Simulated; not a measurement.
## ZrO$_{2}$: symmetry broken, then relaxed

Method: DFT PBE, scalar-relativistic, plane waves, PAW. The runs took a 420 eV cutoff, a Γ-centred 6×6×4 mesh and Gaussian smearing (0.05 eV). No spin polarisation. Energies are free energies at this smearing, counted from the undisturbed cell; pressure is positive in compression.

The undisturbed cell (relaxed at this level; this fluorite-type form isn't the usual structure):

```
CELL_PARAMETERS angstrom
0.00000 -2.55790 -2.55790
0.00000 2.55790 -2.55790
5.11580 0.00000 0.00000
ATOMIC_POSITIONS crystal
Zr 0.50000 0.50000 0.50000
Zr 0.00000 0.00000 0.00000
O 0.00000 0.50000 0.75000
O 0.50000 0.00000 0.25000
O 0.00000 0.50000 0.25000
O 0.50000 0.00000 0.75000
```

The atoms are displaced (Å, in the unstrained cell):

```csv
atom,ux,uy,uz
Zr1,0.090,0.113,0.396
Zr2,-0.090,-0.113,-0.396
O3,0.151,-0.142,-0.315
O4,-0.151,0.142,0.315
O5,0.244,-0.145,-0.008
O6,-0.244,0.145,0.008
```

Cell and atoms are then relaxed.

**Question.** Does the relaxation return to the undisturbed structure?

**Answer.** No. It ends 54.7 meV/atom below it. The disturbance itself cost 886.0 meV/atom. The final space group reads P2_1/m (tolerance 0.05 Å) and the volume changes by 8.20 %.

Final structure:

```
CELL_PARAMETERS angstrom
0.47713 -2.71773 -2.71773
0.00001 2.48566 -2.48566
5.44480 -0.47712 -0.47713
ATOMIC_POSITIONS crystal
Zr 0.41663 0.50000 0.48111
Zr 0.08337 0.99999 0.01889
O 0.01955 0.50000 0.83296
O 0.51579 0.00000 0.18311
O 0.98421 0.50001 0.31689
O 0.48045 0.00000 0.66704
```

The relaxation, step by step (energy from the first step; small jumps at an unchanged geometry come where the plane waves are selected anew for the new cell):

| step | ΔE (meV/atom) | largest force component (eV/Å) | pressure (GPa) |
| --- | --- | --- | --- |
| 1 | 0.0 | 10.553 | 60.72 |
| 2 | -684.4 | 3.707 | 11.72 |
| 3 | -859.2 | 1.766 | 9.07 |
| 4 | -907.2 | 0.230 | -2.26 |
| 5 | -915.3 | 0.102 | 0.07 |
| 6 | -915.4 | 0.045 | 0.00 |
| 7 | -915.4 | 0.018 | 0.06 |
| 8 | -915.4 | 0.001 | 0.00 |
| 9 | -927.4 | 0.011 | 1.27 |
| 10 | -934.6 | 0.012 | 0.86 |
| 12 | -936.1 | 0.015 | -0.16 |
| 13 | -936.1 | 0.005 | -0.01 |
| 14 | -939.9 | 0.009 | 0.27 |
| 15 | -940.4 | 0.029 | 0.11 |
| 16 | -940.4 | 0.029 | 0.11 |
| 17 | -938.2 | 0.528 | 0.82 |
| 18 | -940.4 | 0.004 | 0.02 |
| 19 | -940.6 | 0.003 | 0.03 |
| 20 | -940.6 | 0.001 | 0.00 |
| 21 | -940.6 | 0.001 | 0.00 |

Frames along the relaxation (Å, eV/Å):

```xyz
6
Lattice="0.000 -2.558 -2.558 0.000 2.558 -2.558 5.116 0.000 0.000" Properties=species:S:1:pos:R:3:forces:R:3 pbc="T T T" step=1
Zr    2.648    0.113   -2.162   -6.016   -2.882  -10.553
Zr   -0.090   -0.113   -0.396   -1.569    4.801    5.957
O     3.987    1.137   -1.594    5.350    5.233    3.192
O     1.128   -1.137   -0.964    4.279   -6.198   -5.027
O     1.523    1.134   -1.287   -4.169    5.247    5.538
O     3.593   -1.134   -1.271    2.125   -6.200    0.891
6
Lattice="0.025 -2.584 -2.608 -0.022 2.629 -2.653 5.232 -0.047 -0.003" Properties=species:S:1:pos:R:3:forces:R:3 pbc="T T T" step=2
Zr    2.637    0.158   -2.299   -1.615   -1.080   -3.707
Zr   -0.034   -0.132   -0.325   -1.085    2.111    2.483
O     4.128    1.163   -1.556    1.952    1.835    0.923
O     1.134   -1.268   -1.145    1.390   -2.288   -2.042
O     1.520    1.231   -1.212   -0.980    1.547    1.639
O     3.699   -1.201   -1.360    0.338   -2.126    0.703
6
Lattice="0.193 -2.668 -2.683 0.026 2.488 -2.503 5.289 -0.166 -0.219" Properties=species:S:1:pos:R:3:forces:R:3 pbc="T T T" step=4
Zr    2.695   -0.059   -2.606    0.099    0.209    0.201
Zr    0.064   -0.112   -0.087   -0.179   -0.189   -0.230
O     4.292    1.071   -1.466    0.172    0.053   -0.009
O     1.122   -1.379   -1.399   -0.200    0.101    0.093
O     1.630    1.218   -1.301    0.217   -0.136   -0.107
O     3.748   -1.426   -1.469   -0.109   -0.038    0.052
6
Lattice="0.209 -2.629 -2.624 0.006 2.521 -2.517 5.332 -0.203 -0.215" Properties=species:S:1:pos:R:3:forces:R:3 pbc="T T T" step=5
Zr    2.724   -0.024   -2.552   -0.101   -0.017   -0.020
Zr    0.050   -0.133   -0.124    0.102    0.020    0.014
O     4.357    1.062   -1.464    0.036   -0.016   -0.014
O     1.111   -1.373   -1.374   -0.010   -0.003   -0.004
O     1.663    1.220   -1.307    0.008    0.000    0.008
O     3.749   -1.422   -1.429   -0.036    0.017    0.017
6
Lattice="0.247 -2.639 -2.639 0.000 2.517 -2.517 5.346 -0.247 -0.247" Properties=species:S:1:pos:R:3:forces:R:3 pbc="T T T" step=7
Zr    2.731   -0.038   -2.554   -0.018   -0.001   -0.001
Zr    0.066   -0.146   -0.147    0.018    0.000    0.001
O     4.388    1.016   -1.500   -0.006    0.001   -0.001
O     1.126   -1.391   -1.391   -0.006    0.002    0.002
O     1.671    1.206   -1.310    0.006   -0.002   -0.002
O     3.755   -1.448   -1.448    0.006    0.000    0.000
6
Lattice="0.249 -2.639 -2.639 0.000 2.518 -2.518 5.346 -0.249 -0.249" Properties=species:S:1:pos:R:3:forces:R:3 pbc="T T T" step=8
Zr    2.731   -0.038   -2.555    0.000    0.000    0.000
Zr    0.067   -0.147   -0.147    0.000    0.000    0.000
O     4.388    1.015   -1.503    0.000   -0.001   -0.001
O     1.126   -1.391   -1.391    0.000    0.000    0.000
O     1.671    1.206   -1.311    0.000    0.000    0.000
O     3.755   -1.449   -1.449    0.000    0.001    0.001
6
Lattice="0.360 -2.677 -2.677 0.000 2.499 -2.498 5.397 -0.360 -0.360" Properties=species:S:1:pos:R:3:forces:R:3 pbc="T T T" step=10
Zr    2.774   -0.075   -2.574   -0.003    0.004    0.005
Zr    0.105   -0.195   -0.194    0.003   -0.004   -0.005
O     4.468    0.905   -1.594    0.009   -0.008   -0.012
O     1.182   -1.440   -1.440   -0.011    0.000    0.002
O     1.696    1.171   -1.328    0.012   -0.001   -0.002
O     3.809   -1.535   -1.535   -0.010    0.008    0.012
6
Lattice="0.490 -2.727 -2.728 0.000 2.491 -2.491 5.439 -0.490 -0.489" Properties=species:S:1:pos:R:3:forces:R:3 pbc="T T T" step=11
Zr    2.816   -0.116   -2.605   -0.051   -0.073   -0.080
Zr    0.148   -0.247   -0.250    0.051    0.071    0.082
O     4.554    0.776   -1.717   -0.062    0.020    0.046
O     1.243   -1.502   -1.500   -0.002    0.022    0.008
O     1.722    1.137   -1.353   -0.002   -0.019   -0.011
O     3.849   -1.628   -1.626    0.065   -0.020   -0.046
6
Lattice="0.422 -2.703 -2.703 0.000 2.493 -2.493 5.425 -0.422 -0.422" Properties=species:S:1:pos:R:3:forces:R:3 pbc="T T T" step=12
Zr    2.798   -0.099   -2.592    0.015    0.002    0.002
Zr    0.126   -0.217   -0.217   -0.015   -0.002   -0.002
O     4.512    0.844   -1.649    0.013   -0.012   -0.009
O     1.212   -1.468   -1.468    0.009   -0.009   -0.010
O     1.712    1.152   -1.340   -0.010    0.010    0.010
O     3.837   -1.582   -1.582   -0.012    0.012    0.009
6
Lattice="0.430 -2.703 -2.703 0.000 2.492 -2.492 5.429 -0.430 -0.430" Properties=species:S:1:pos:R:3:forces:R:3 pbc="T T T" step=14
Zr    2.802   -0.101   -2.593   -0.006    0.009    0.009
Zr    0.128   -0.220   -0.220    0.006   -0.009   -0.009
O     4.519    0.835   -1.657   -0.002    0.003    0.002
O     1.216   -1.471   -1.471   -0.006    0.009    0.009
O     1.713    1.151   -1.342    0.006   -0.009   -0.009
O     3.839   -1.586   -1.586    0.002   -0.003   -0.002
6
Lattice="0.464 -2.714 -2.714 0.000 2.487 -2.487 5.440 -0.464 -0.464" Properties=species:S:1:pos:R:3:forces:R:3 pbc="T T T" step=15
Zr    2.812   -0.115   -2.601    0.029    0.005    0.005
Zr    0.140   -0.231   -0.231   -0.029   -0.005   -0.005
O     4.537    0.804   -1.683   -0.001    0.003    0.003
O     1.237   -1.484   -1.484   -0.009   -0.009   -0.009
O     1.715    1.138   -1.349    0.008    0.009    0.009
O     3.855   -1.614   -1.614    0.001   -0.003   -0.003
6
Lattice="0.459 -2.735 -2.735 0.000 2.461 -2.461 5.435 -0.459 -0.459" Properties=species:S:1:pos:R:3:forces:R:3 pbc="T T T" step=17
Zr    2.817   -0.137   -2.599   -0.527    0.030    0.031
Zr    0.130   -0.229   -0.229    0.528   -0.031   -0.030
O     4.525    0.797   -1.664   -0.146    0.068    0.066
O     1.236   -1.494   -1.494   -0.122    0.021    0.020
O     1.711    1.127   -1.333    0.124   -0.019   -0.021
O     3.857   -1.622   -1.622    0.144   -0.069   -0.066
6
Lattice="0.472 -2.716 -2.716 0.000 2.486 -2.486 5.443 -0.472 -0.472" Properties=species:S:1:pos:R:3:forces:R:3 pbc="T T T" step=18
Zr    2.817   -0.117   -2.603    0.001   -0.001   -0.001
Zr    0.141   -0.234   -0.234   -0.001    0.001    0.001
O     4.542    0.797   -1.689    0.000   -0.002   -0.002
O     1.240   -1.487   -1.487    0.004    0.000    0.000
O     1.718    1.136   -1.350   -0.003    0.000    0.000
O     3.859   -1.620   -1.620    0.000    0.002    0.002
6
Lattice="0.477 -2.718 -2.718 0.000 2.486 -2.486 5.445 -0.477 -0.477" Properties=species:S:1:pos:R:3:forces:R:3 pbc="T T T" step=20
Zr    2.818   -0.119   -2.605    0.001    0.000    0.000
Zr    0.143   -0.236   -0.236   -0.001    0.000    0.000
O     4.545    0.792   -1.693   -0.001    0.000    0.000
O     1.243   -1.489   -1.489    0.000    0.001    0.001
O     1.718    1.135   -1.351    0.000   -0.001   -0.001
O     3.861   -1.624   -1.624    0.001    0.000    0.000
6
Lattice="0.477 -2.718 -2.718 0.000 2.486 -2.486 5.445 -0.477 -0.477" Properties=species:S:1:pos:R:3:forces:R:3 pbc="T T T" step=21
Zr    2.818   -0.119   -2.605    0.000    0.000    0.000
Zr    0.143   -0.236   -0.236    0.000    0.000    0.000
O     4.545    0.792   -1.693   -0.001    0.000    0.000
O     1.243   -1.489   -1.489    0.000    0.001    0.001
O     1.718    1.135   -1.351    0.000   -0.001   -0.001
O     3.861   -1.624   -1.624    0.001    0.000    0.000
```

Cost: 3 runs of about 6.2 core-minutes in all, on Arm Neoverse V2 (shared hosts).